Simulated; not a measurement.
Input file:

```yaml
crystal:
  lattice:
    - [2.0798312647, 1.2007911406, 7.1074158211]
    - [-2.0798312647, 1.2007911406, 7.1074158211]
    - [0.0, -2.4015822811, 7.1074158211]
  atoms:
    - { symbol: K, position: [0.0, 0.0, 0.0] }
    - { symbol: "Y", position: [0.5, 0.5, 0.5] }
    - { symbol: S, position: [0.2383173887, 0.2383173887, 0.2383173887] }
    - { symbol: S, position: [0.7616826113, 0.7616826113, 0.7616826113] }
basis:
  ecutwfc: 420
kpoints:
  mp_grid: { grid: [9, 9, 9] }
hamiltonian:
  xc: pbe
scf:
  occupations: { method: gaussian, width: 0.02 }
output:
  forces: true
  stress: true
  eigenvalues: true
```

It can be run as
```bash
dft run input.yaml --threads 1 --pin off --backend cpu --events-out ev --progress --plain --runs-dir out  # memory cap (--max-ram) not shown
```

These are results of DFT PBE, scalar-relativistic, plane waves, PAW, not measurements.

From the run's log, abridged (iterations and final results):

```
SCF iter   1: F=—  HF=-7198.122834 eV  |F-HF|=—  |Δ(HF+E_count)|=         —  Δρ=7.25e-4  dr2=7.35e-4  ethr=1.77e-3  ⟨swp⟩=6.2  Hψ=8400  notcnv=0
SCF iter   2: F=—  HF=-7198.121076 eV  |F-HF|=—  |Δ(HF+E_count)|=   1.76e-3  Δρ=3.33e-4  dr2=1.34e-4  ethr=2.30e-6  ⟨swp⟩=2.1  Hψ=3892  notcnv=0
SCF iter   3: F=—  HF=-7198.121131 eV  |F-HF|=—  |Δ(HF+E_count)|=   5.51e-5  Δρ=1.17e-4  dr2=1.56e-5  ethr=4.19e-7  ⟨swp⟩=2.0  Hψ=2873  notcnv=0
SCF iter   4: F=—  HF=-7198.121109 eV  |F-HF|=—  |Δ(HF+E_count)|=   2.28e-5  Δρ=4.83e-5  dr2=2.67e-6  ethr=4.87e-8  ⟨swp⟩=2.1  Hψ=2230  notcnv=0
SCF iter   5: F=—  HF=-7198.121111 eV  |F-HF|=—  |Δ(HF+E_count)|=   2.01e-6  Δρ=1.03e-5  dr2=1.71e-7  ethr=8.34e-9  ⟨swp⟩=2.1  Hψ=2564  notcnv=0
SCF iter   6: F=-7198.121111 eV  HF=-7198.121111 eV  |F-HF|=9.12e-9  |Δ(HF+E_count)|=   1.27e-7  Δρ=2.74e-6  dr2=1.21e-8  ethr=3.13e-10  ⟨swp⟩=4.9  Hψ=6909  notcnv=0
SCF 1 converged in 6 iterations: F = -7198.121111 eV  dr2 = 1.21e-8
SCF converged after 6 iterations
Free energy (F): -7198.121111 eV
Harris-Foulkes:  -7198.121111 eV  (|F-HF|=9.12e-9)
Internal energy: -7198.121111 eV  (E = F + TS)
E sigma→0 (E₀):  -7198.121111 eV
Fermi energy:    6.302295 eV
--- Per-component energies (eV) ---
  E_band       = -236.886814
  E_kinetic    = 771.407744
  E_local      = -1463.243530  (includes V_loc(G=0)·N_el)
  E_nonlocal   = 118.272365
  E_hartree    = 484.510953
  E_xc         = -504.244139
  E_vxc        = -540.733874  (∫ρ·V_xc dr)
  E_paw        = -4807.524766  (= ΣΔE_a)
  E_vpaw       = -91.611573  (= ΣTr[D̂ρ^β])
  E_aug_tail   = 0.000004  (compensation charges beyond the density's cutoff)
  E_ewald      = -1797.299742
  E_smearing   =  0.000000  (= −TS)
--- Forces (eV/Å), atoms counted from 1 ---
  atom   1  K      0.00000000     0.00000000     0.00000000
  atom   2  Y      0.00000000     0.00000000     0.00000000
  atom   3  S      0.00000000     0.00000000    -0.74252312
  atom   4  S      0.00000000     0.00000000     0.74252312
--- Stress (GPa, compression-positive) ---
       -3.152691       0.000000       0.000000
        0.000000      -3.152691       0.000000
        0.000000       0.000000      -0.494751
  P = ⅓ Tr σ = -2.2667 GPa (-22.667 kbar)
--- Band table (eV; the first three rows and the last of 85) ---
  k-point 0: bands = ["-36.6332", "-23.3747", "-16.6432", "-16.5156", "-16.5156", "-7.1179", "-6.8378", "-6.8378", "-5.9350", "-4.9964", "2.5089", "3.7046", "3.7046", "5.0752", "5.1181", "5.1181", "8.5068", "8.5068", "8.7394", "9.2073"]
  k-point 1: bands = ["-36.6324", "-23.3729", "-16.6396", "-16.5312", "-16.5189", "-7.0985", "-6.8882", "-6.8434", "-5.8382", "-5.0372", "2.6307", "3.6216", "3.7391", "4.6640", "4.9920", "5.0534", "8.4314", "8.7220", "8.9841", "9.5053"]
  k-point 2: bands = ["-36.6305", "-23.3683", "-16.6305", "-16.5703", "-16.5270", "-7.0498", "-6.9888", "-6.8577", "-5.6238", "-5.1279", "2.9009", "3.4504", "3.8204", "3.8943", "4.7291", "4.9212", "8.2195", "9.1959", "9.3435", "9.9195"]
  k-point 84: bands = ["-36.6324", "-23.3730", "-16.6393", "-16.5313", "-16.5189", "-7.1616", "-6.8810", "-6.8435", "-5.5171", "-5.3185", "3.0495", "3.4619", "3.8031", "4.5205", "4.6727", "4.8749", "8.3872", "8.7597", "8.9171", "9.9775"]
```

The calculation finished and met its thresholds.

Timing: the PBE single point behind this (4 atoms in its input) needed 8.2 s of wall time on one thread (processor not recorded). The program was a development build.
